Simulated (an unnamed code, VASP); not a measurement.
**TlBr in VASP and in the unnamed code**

```
Tl Br
1.0
     7.00284    0.00000    0.00000
     0.00000    7.00284    0.00000
     0.00000    0.00000    7.00284
Tl Br
4 4
Direct
  0.00000 0.00000 0.00000
  0.00000 0.50000 0.50000
  0.50000 0.00000 0.50000
  0.50000 0.50000 0.00000
  0.50000 0.00000 0.00000
  0.00000 0.50000 0.00000
  0.00000 0.00000 0.50000
  0.50000 0.50000 0.50000
```

Change from the starting cell: volume scaled by 1.15.

Alike in both runs: task electron localisation function; functional BLYP; k mesh 4 × 4 × 4; occupations gaussian, width 0.1 eV; no spin polarisation.

|  | VASP | unnamed code |
| --- | --- | --- |
| version | VASP 6.6.1 | unnamed code |
| potentials or method | VASP PAW PBE potentials, release 64 (Tl_d, Br) | unnamed-code PAW |
| plane-wave cutoff (eV) | 520 | 420 |
| valence electrons in the cell | 80 | 80 |

|  | VASP | unnamed code | unnamed code less VASP |
| --- | --- | --- | --- |
| gap on the k mesh at the Fermi level (eV) | 2.57 | 2.58 | +0.010 |
| least direct gap on the mesh (eV) | 2.57 | 2.58 | +0.010 |
| pressure (GPa) | -0.2 | -0.2 | -0.01 |

Caveats: spin-orbit coupling is left out, which as a rule narrows the gap of such compounds by several tenths of an eV; the PAW data sets were made with another functional, which shifts forces and pressure a little (VASP); the PAW data sets come from PBE, with cores solved anew for the run's functional, which leaves a small shift of forces and pressure (unnamed code). A k mesh can miss the band edges.

Cost of the runs:

- unnamed code: 2.8 s of wall time on 4 threads of an Arm Neoverse V2, started by `dft run input.yaml --threads 4 --pin off --max-ram 11264MiB --backend cpu --events-out ev --progress --plain --runs-dir out`.

Each run was timed once on a shared host, so it is rough. A time includes anything else that the run computed. The unnamed code was a development build.
